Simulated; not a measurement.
# InTe: straining the crystal, uniaxial strain along c

The task here is to estimate one member of a computed series from the others.

Method: DFT PBE, scalar-relativistic, plane waves, PAW.

## Starting point

Symmetry: Pm-3m, No. 221, cubic system. The conventional cell has a = 3.883 Å, b = 3.883 Å, c = 3.883 Å, α = 90.00°, β = 90.00°, γ = 90.00°. In (site symmetry m-3m) is surrounded by 8 Te at 3.36 Å. Te (site symmetry m-3m) is surrounded by 8 In at 3.36 Å.

As a file:

```cif
data_structure
_symmetry_space_group_name_H-M 'P 1'
_symmetry_Int_Tables_number 1
_cell_length_a 3.8831
_cell_length_b 3.8831
_cell_length_c 3.8831
_cell_angle_alpha 90.000
_cell_angle_beta 90.000
_cell_angle_gamma 90.000
_cell_volume 58.55
loop_
_atom_site_label
_atom_site_type_symbol
_atom_site_fract_x
_atom_site_fract_y
_atom_site_fract_z
_atom_site_occupancy
In1 In 0.00000 0.00000 0.00000 1
Te1 Te 0.50000 0.50000 0.50000 1
```

It is the result of an earlier relaxation at this level (volume 29.28 Å³/atom; gap on the mesh: none (metal)).

The unstrained cell comes from an earlier run at this level (2 atoms, E(σ→0) -12577.9601 eV, gap none (metal)).

The first run:

input.yaml

```yaml
crystal:
  lattice:
    - [3.9025428567, 0.0, 0.0]
    - [0.0, 3.9025428567, 0.0]
    - [0.0, 0.0, 3.8054646762]
  atoms:
    - { symbol: In, position: [0.0, 0.0, 0.0] }
    - { symbol: Te, position: [0.5, 0.5, 0.5] }
basis:
  ecutwfc: 420
kpoints:
  mp_grid: { grid: [12, 12, 12] }
hamiltonian:
  xc: pbe
scf:
  occupations: { method: gaussian, width: 0.1 }
output:
  forces: true
  stress: true
  eigenvalues: true
relax:
  adjacent_minimum: "off"
  f_tol: 0.008
  max_steps: 40
  cell: { stress_tol: 0.05, fix: [c, angles] }
```

Steps of the session up to this table: Strain -2.0 %; The cell strained by +2.0 %; At -4.0 %; At +4.0 %; At -6.0 %; The cell strained by +6.0 %.

One table of the session follows, with a row left open; its other results are not shown here.

Lengths are those of the vectors of the cell that was run; stresses in GPa:

```
strain (%)  ΔE (meV/atom)  a (Å)  b (Å)  c (Å)
      -6.0            0.9  4.015  4.015  3.650
      -4.0              ?      ?      ?      ?
      -2.0           -1.0  3.926  3.926  3.805
      +0.0            0.0  3.883  3.883  3.883
      +2.0           -0.3  3.851  3.851  3.961
      +4.0            1.4  3.829  3.829  4.038
      +6.0            5.9  3.811  3.811  4.116
```

Q: Estimate the row for strain (%) = -4.0 from the others.

Worked estimate for «ΔE (meV/atom)». A straight line through the neighbours (-6.0, 0.9) and (-2.0, -1.0) gives 0.9 + (-1.0 − 0.9) × (-4.0 + 6.0) / (-2.0 + 6.0) = 0.0; a parabola fitted to 3 rows on both sides gives -0.7.

**Answer.** ΔE (meV/atom): -0.7; a (Å): 3.962; b (Å): 3.962; c (Å): 3.728. In «ΔE (meV/atom)» the line misses by +0.7 and the parabola by 0.0.

ΔE is over the unstrained cell. Stress in GPa, positive in compression, on the Cartesian axes of the input. 

Wall-clock times with 2 atoms in the input: PBE single point, 5.6 s; PBE cell relaxation (7 runs), 14 to 51 s each. They ran on one thread of Arm Neoverse V2 (where recorded). Each time covers all that its run computed. Some hosts were shared with other jobs. The program was a development build.
